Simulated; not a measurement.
**MnGe: a prediction, then the measurements**

All numbers below come from DFT PBEsol, scalar-relativistic, plane waves, PAW.

Cutoff 420 eV; k points 8×8×8 on the computed 8-atom cell (Γ-centred); Gaussian smearing, width 0.10 eV; collinear spin from starting moments 2.1 2.1 2.1 2.1 0 0 0 0 μB.

Relaxed structure, symmetry kept:

```cif
data_structure
_symmetry_space_group_name_H-M 'P2_13'
_symmetry_Int_Tables_number 198
_cell_length_a 4.6797
_cell_length_b 4.6797
_cell_length_c 4.6797
_cell_angle_alpha 90.000
_cell_angle_beta 90.000
_cell_angle_gamma 90.000
_cell_volume 102.48
loop_
_atom_site_label
_atom_site_type_symbol
_atom_site_symmetry_multiplicity
_atom_site_Wyckoff_symbol
_atom_site_fract_x
_atom_site_fract_y
_atom_site_fract_z
_atom_site_occupancy
Mn1 Mn 4 a 0.63742 0.13742 0.36258 1
Ge1 Ge 4 a 0.34326 0.84326 0.65674 1
```

- Space group: P2_13 (No. 198)
- Volume per atom: 12.81 Å³
- Formation energy from the elements' standard states (uncorrected): -0.142 eV/atom
- Kohn–Sham band gap: none (metal)
- Density of states at the Fermi level: 5.58 states/eV per cell
- Löwdin character within 0.5 eV of the Fermi level: Mn 3d 88 %, Ge 4p 8 %
- Bader charges (e): Mn (4 in the cell) 0.24, Ge (4 in the cell) -0.24
- Total moment: 7.41 μB per cell
- Site moments (μB; atoms counted from 1 over the whole cell): Mn (atom 1) 1.91, Mn (atom 2) 1.91, Mn (atom 3) 1.91, Mn (atom 4) 1.91, Ge (atom 5) -0.08, Ge (atom 6) -0.08, Ge (atom 7) -0.08, Ge (atom 8) -0.08

Only this magnetic start was tried.

**The experiment to reproduce.**

“Magnetic, thermodynamic, and electrical transport properties of the noncentrosymmetric B20 germanides MnGe and CoGe”, 2014, arxiv:1407.2968 reports, for a bulk crystal of MnGe: lattice constant a 4.797 ± 0.004 Å.

Against the measured lattice constant a of MnGe, 4.797 Å (the paper above), the calculated 4.680 Å is off by -2.4 %. 3 values of this kind are on record (4.7805 to 4.797 Å); this one was drawn at random among those near their median, those with a stated uncertainty first. The calculation is for 0 K without zero-point motion.

Run times: 11 of the runs behind this (inputs of 2 to 29 atoms) took 0.92 s to 5.4 min of wall time each (median 2.9 min), on 2 to 8 threads of AMD EPYC 7R43 (Zen 3) or Arm Neoverse V1 (where recorded). Of these: PBEsol relaxation (7 runs), 2.2 to 3.3 min each on 2 threads; PBEsol cell relaxation, 5.4 min on 2 threads. Launch command of the longest: `dft run input.yaml --threads 2 --pin off --max-ram 5120MiB --backend cpu --events-out ev --progress --plain --runs-dir out`. The times give a sense of scale, and aren't a controlled comparison. Some hosts were shared, and the program was a development build.
